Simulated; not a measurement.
Input and command of a plane-wave DFT calculation:

```yaml
crystal:
  lattice:
    - [3.0429418019, 0.0, 0.0]
    - [0.0, 3.0429418019, 0.0]
    - [0.0, 0.0, 3.0429418019]
  atoms:
    - { symbol: Al, position: [0.5, 0.5, 0.5] }
    - { symbol: Pd, position: [0.0, 0.0, 0.0] }
basis:
  ecutwfc: 420
kpoints:
  mp_grid: { grid: [14, 14, 14] }
hamiltonian:
  xc: pbesol
scf:
  occupations: { method: gaussian, width: 0.1 }
output:
  forces: true
  stress: true
  eigenvalues: true
relax:
  adjacent_minimum: "off"
  f_tol: 0.01
  max_steps: 60
  cell: { stress_tol: 0.1 }
```

```bash
dft run input.yaml --threads 1 --pin off --max-ram 2560MiB --backend cpu --events-out ev --progress --plain --runs-dir out
```

Processor: Oxide Virtual Turin-like Processor (Zen 5), 1 thread, on a host shared with other jobs.

Problem. How long does it run, and how much memory does it take?

Solution. About 3.8 s on 1 thread of Oxide Virtual Turin-like Processor (Zen 5) (shared host), peak memory 0.37 GiB. It solves 15 bands at 120 k points (the mesh reduced by the symmetry that the task leaves, which can be less than the crystal's) with about 515 plane waves (on the last cell), in 12 SCF iterations over 2 ionic steps.
